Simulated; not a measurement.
Structures of WN: which is lowest?

Plane-wave DFT with scalar-relativistic PAW potentials, cutoff 500 eV, Γ-centred meshes chosen by cell and gap, Gaussian smearing with energies taken to zero width. Every cell was relaxed (cell and atoms) in a run of its own, within the symmetry of its start. Functional: r2SCAN.

Relaxed structures (starts from databases or built by putting these elements on another compound's sites):
A. Fm-3m, 2 atoms in the computed cell, a = 4.333 Å; sites (symmetry × multiplicity) W m-3m × 4, N m-3m × 4; start: built
B. P-6m2, 2 atoms in the computed cell, a = 2.854 Å, c = 2.888 Å; sites (symmetry × multiplicity) W -6m2 × 1, N -6m2 × 1; start: database

Rank them by energy. Could pressure change the order?

```csv
structure,group,E − E(lowest) (meV/atom),V (Å³/atom),gap on mesh (eV)
B,P-6m2,0.0,10.18,0.00
A,Fm-3m,458,10.17,0.00
```

B is lowest, 458 meV/atom under A. The two lowest differ in volume by under 3 %, too little for a first-order estimate of what pressure does to that pair (other pairs aren't weighed here); with rigid cells even 3 % in favour of the higher one would need about 240 GPa. Other structures may lie lower than all of these, and vibrations aren't counted.

Spin-orbit coupling is left out, which matters for the bands of heavy elements. Spin polarisation was left out, and a magnetic state may lie lower.

Time and hardware: of two timed runs behind this (r2SCAN cell relaxation; inputs of 2 atoms), the shorter took 19 s of wall time and the longer 50 s, on 1 to 2 threads of Arm Neoverse V1 or Arm Neoverse V2. Launch command of the longer: `dft run input.yaml --threads 2 --pin off --max-ram 4096MiB --backend cpu --events-out ev --progress --plain --runs-dir out`. The hosts were shared, and the program was a development build.
